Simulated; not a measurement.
Here is a calculation.

File input.yaml:

```yaml
crystal:
  lattice:
    - [4.52, 0.0, 0.0]
    - [-2.26, 3.9144348251, 0.0]
    - [0.0, 0.0, 7.33]
  atoms:
    - { symbol: Te, position: [0.6666666667, 0.3333333333, 0.885] }
    - { symbol: Te, position: [0.3333333333, 0.6666666667, 0.385] }
    - { symbol: Mg, position: [0.6666666667, 0.3333333333, 0.5] }
    - { symbol: Mg, position: [0.3333333333, 0.6666666667, 0.0] }
hamiltonian:
  xc: blyp
  pseudopotentials: { kind: paw }
  dispersion: d3bj
kpoints:
  mp_grid: { grid: [7, 7, 4] }
scf:
  occupations: { method: fermi_dirac, width: 0.05 }
output:
  forces: true
  stress: true
  eigenvalues: true
relax:
  f_tol: 0.01
  max_steps: 40
  cell: { stress_tol: 0.05 }
```

Potentials or basis: built-in PAW.

Command:

```sh
$ dft run input.yaml --threads 2 --pin off --max-ram 5632MiB --backend cpu --events-out ev --progress --plain --runs-dir out
```

(1) What does it give for the space group after relaxing (to 0.05 Å)?

(2) Estimate the relaxed cell.

## Answers

(1) P6_3mc (No. 186).

(2) a = 4.490 Å, b = 4.490 Å, c = 7.342 Å, α = 90.00°, β = 90.00°, γ = 120.00°.

Caveat: odd divisions of the mesh miss points on the zone boundary, where band edges often lie, so the gap on the mesh can be too wide; spin-orbit coupling is left out, which moves the levels of the heavy elements.
